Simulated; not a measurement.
**Tl$_{2}$O: reading a single point**

```yaml
crystal:
  lattice:
    - [1.77175, 1.02292, 12.71199]
    - [-1.77175, 1.02292, 12.71199]
    - [0.00000, -2.04584, 12.71199]
  atoms:
    - { symbol: Tl, position: [0.29000, 0.29000, 0.29000] }
    - { symbol: Tl, position: [0.71000, 0.71000, 0.71000] }
    - { symbol: Tl, position: [0.12300, 0.12300, 0.12300] }
    - { symbol: Tl, position: [0.87700, 0.87700, 0.87700] }
    - { symbol: O, position: [0.41700, 0.41700, 0.41700] }
    - { symbol: O, position: [0.58300, 0.58300, 0.58300] }
```

Single point with PBE, no spin polarisation. Cutoff 420 eV, PAW datasets, 9×9×9 Γ-centred k mesh, fermi-dirac filling (width 0.1 eV).

Problem. What does the stress say?

Solution. The pressure is 2.1 GPa (compression positive), so with the atoms held at these fractions the cell would first expand.

Problem. Metal or insulator? Give the gap.

Solution. The gap is 0.46 eV, indirect (the least direct gap found is 0.55 eV). A semilocal functional usually gives too small a gap.

Problem. Where is the largest force?

Solution. The largest is on O6 (and as large on other atoms): 0.12 eV/Å, components (0.00, 0.00, 0.12). It makes 126° with the line to a nearest neighbour, Tl4 at 2.54 Å.

Problem. Which element gives electrons and which takes them?

Solution. Bader charges in e: Tl +0.56, O -1.12. In the mean Tl gives up most and O takes most.

Problem. What is the formation energy?

Solution. -0.55 eV an atom against the elements' usual phases (free molecules for gases, crystals otherwise, with no correction for O₂ or N₂), so it is bound against them; other compounds may still compete. Relaxing would lower it.

Problem. Describe some of the short contacts.

Solution. Tl–O at 2.54 Å: least valence density 0.28 e/Å³ and ELF 0.14 there, a closed-shell (ionic or weak) contact. Both are smooth PAW fields, read partly inside the augmentation spheres.

Problem. Which orbitals make up the band edges?

Solution. Within 0.7 eV of the edges, the states project mainly on O p (52 %), Tl s (30 %) and Tl p (16 %) below the gap and on Tl p (71 %) above it.

Origin: a database entry at a rescaled volume. Caveats: no spin-orbit coupling, which can shift this gap by tenths of an eV.

The run behind this (6 atoms in its input) took 80 s on one thread (processor not recorded). The program was a development build.
